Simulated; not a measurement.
**Au, fcc: geometry optimisation**

All numbers below come from DFT, LDA (PW92), plane waves (420 eV) with PAW, scalar-relativistic. The PAW files were generated under PBE, with cores re-solved for the functional.

k-point mesh 13×13×13, Fermi-Dirac smearing 0.1 eV, no spin polarisation. Cell and atoms relax.

Starting structure:

```
Au
1.0
     0.00000    2.03912    2.03912
     2.03912    0.00000    2.03912
     2.03912    2.03912    0.00000
Au
1
Direct
  0.00000 0.00000 0.00000
```

What cell does the relaxation end in?

Fm-3m with a = 4.046 Å; 16.56 Å³ per atom against 16.96 at the start (-2.4 %).

How much energy does the relaxation gain?

5.5 meV per atom.

Cost: the run behind this took 7 s on one thread (processor not recorded). The program was a development build.
